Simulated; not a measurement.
# In2Pt, space group Fm-3m: a convergence test of the plane-wave cutoff

Program: an electronic-structure code through its Python package.

The cells in order, each with its output:

**Cell 1**
```python
import csv

import dft as az
from pymatgen.core import Lattice, Structure
from pymatgen.io.ase import AseAtomsAdaptor
```

**Cell 2**
```python
pmg_structure = Structure(
    Lattice([(0.0, 3.182, 3.182), (3.182, 0.0, 3.182), (3.182, 3.182, 0.0)]),
    ["In", "In", "Pt"],
    [
        (0.25, 0.25, 0.25),
        (0.75, 0.75, 0.75),
        (0.0, 0.0, 0.0),
    ],
)
structure = az.Crystal.from_ase(AseAtomsAdaptor.get_atoms(pmg_structure))

setup = (
    structure.calculation()
    .functional(az.Functional.PBESOL)
    .kpoints(6)
    .occupations("methfessel_paxton", width=0.05)
)
```

**Cell 3**
```python
rows = []
for value in [300, 375, 450, 525, 600, 675]:
    report = setup.basis(value).run().report
    rows.append((value, report["free_energy_ev"] / len(report["lattice"]["sites"]), report["n_iterations"], report["n_pw"]))
```
Output:
```text
DeckWarning: basis.ecutwfc = 300 eV is below the records' recommended 420 eV, and the density's cutoff is lower with it unless basis.ecutrho_ratio is high enough to keep the records' density cutoff: compare with a run at a higher cutoff
DeckWarning: basis.ecutwfc = 375 eV is below the records' recommended 420 eV, and the density's cutoff is lower with it unless basis.ecutrho_ratio is high enough to keep the records' density cutoff: compare with a run at a higher cutoff
```

**Cell 4**
```python
with open("ecut.csv", "w", newline="") as handle:
    writer = csv.writer(handle)
    writer.writerow(["cutoff (eV)", "F/atom (eV)", "iterations", "plane waves"])
    writer.writerows([round(v, 5) if isinstance(v, float) else v for v in row] for row in rows)

# the last row is the reference
for row in rows[:-1]:
    shift = 1000 * (row[1] - rows[-1][1])
    print(f"{row[0]}: {shift:+.2f} meV/atom" + ("  (within 1 meV)" if abs(shift) < 1 else ""))
```
Output:
```text
300: +95.29 meV/atom
375: +3.14 meV/atom
450: +1.01 meV/atom
525: +0.31 meV/atom  (within 1 meV)
600: +0.12 meV/atom  (within 1 meV)
```

`ecut.csv`, as written:
```csv
cutoff (eV),F/atom (eV),iterations,plane waves
300,-7811.93087,6,749
375,-7812.02302,6,1067
450,-7812.02515,6,1411
525,-7812.02585,6,1807
600,-7812.02604,6,2109
675,-7812.02615,6,2637
```

From 525 eV on it stays within 1 meV an atom of the value at 675 eV; the first row (300 eV) is off by 95.3 meV and the last but one by 0.12 meV. The energy falls steadily, as expected when plane waves are added.

Reading the output:
- The run is spin-unpolarised.
- The mesh is modest for a metal, so energies can be off by several to tens of meV an atom and pressures by half a GPa or more; differences at equal mesh fare better.
- Spin-orbit coupling, which matters for elements this heavy, is left out.
- The starting cell is as deposited in a crystallographic database; the results hold for this polymorph, which needn't be the stable one.
- Warnings are shown shortened and without file and line.
- Shifts are counted from the last row, which is itself no proven limit.
- Hardware and time: 8.2 s on 1 thread of Arm Neoverse V2 (shared host), peak memory 0.5 GiB.

(Lines on the test bed's own set-up are left out of the output.)
